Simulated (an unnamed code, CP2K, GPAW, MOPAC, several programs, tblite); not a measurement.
# GaP from cheap methods to r2SCAN

How much accuracy does each second buy? GaP is computed with 11 methods, from the cheapest up to r2SCAN.

Computed with MOPAC, tblite, CP2K, GPAW, the unnamed code (versions at each run) (no spin polarisation, static lattice; gaps from single points on the cell relaxed beforehand with r²SCAN, unless a step's input says otherwise).

## (1) The starting structure

It takes space group P6_3mc (No. 186, hexagonal). The conventional cell has a = 3.842 Å, b = 3.842 Å, c = 6.337 Å, α = 90.00°, β = 90.00°, γ = 120.00°. Ga (site symmetry 3m) is surrounded by 4 P at 2.36 to 2.37 Å. P (site symmetry 3m) is surrounded by 4 Ga at 2.36 to 2.37 Å.

As a file:

```xyz
4
Lattice="3.8421 0.0000 0.0000 -1.9211 3.3274 0.0000 0.0000 0.0000 6.3370" Properties=species:S:1:pos:R:3 pbc="T T T"
Ga    1.9211    1.1091    3.1691
Ga    0.0000    2.2182    0.0006
P     1.9211    1.1091    5.5379
P     0.0000    2.2182    2.3695
```

The structure type (database structure) is imposed and need not be the compound's stable one.

**Question.** The methods are PM6, PM7, GFN1-xTB (tblite), GFN2-xTB (tblite), PBE/DZVP, PBE/single-zeta, PBE/SZV, coarse PBE, GLLB-SC, PBE, r2SCAN. What gap does r2SCAN give on this cell, and which other methods (full PBE left aside) come nearest to r2SCAN and farthest in gap, volume and bulk modulus?

| quantity | value |
| --- | --- |
| r2SCAN | gap 1.74 eV, 20.25 Å³/atom, B₀ 88 GPa |
| gap: nearest and farthest of the other methods | PBE/single-zeta (+0.10 eV), PM7 (+4.23 eV) |
| volume: nearest and farthest of the other methods | PBE/DZVP (+3.7 %), PBE/SZV (+8.0 %) |
| bulk modulus: nearest and farthest of the other methods | PBE/SZV (-11 %), PBE/DZVP (-13 %) |

For the gap, of the 8 methods compared (full PBE left aside), PBE/single-zeta comes nearest to r2SCAN and PM7 is farthest. For the volume, of the 2 methods compared (full PBE left aside), PBE/DZVP comes nearest to r2SCAN and PBE/SZV is farthest. Among the 2 methods compared for the bulk modulus (full PBE left aside), PBE/SZV is nearest to r2SCAN and PBE/DZVP farthest. A minimal basis or a coarse cutoff and mesh shifts results by its own error, so closeness to r2SCAN can be chance. Cluster runs see only the k-points that fold onto the zone centre, so their gaps can miss the band edges. GLLB-SC is compared with its derivative discontinuity added. PM6 ended in an unphysical state and is left out of the comparison. No volume is given for PM7, GFN1-xTB (tblite), GFN2-xTB (tblite), PBE/single-zeta, coarse PBE, which can hide a larger miss. CPU times: 3.2 s (coarse PBE); r2SCAN itself, 26 s. r2SCAN is a yardstick, not the truth: it usually gives gaps below the measured ones.

Hardware for the timed runs behind this: 2 threads of Intel Xeon Platinum 8259CL (Skylake/Cascade Lake). The hosts were shared with other jobs. The unnamed code was a development build.
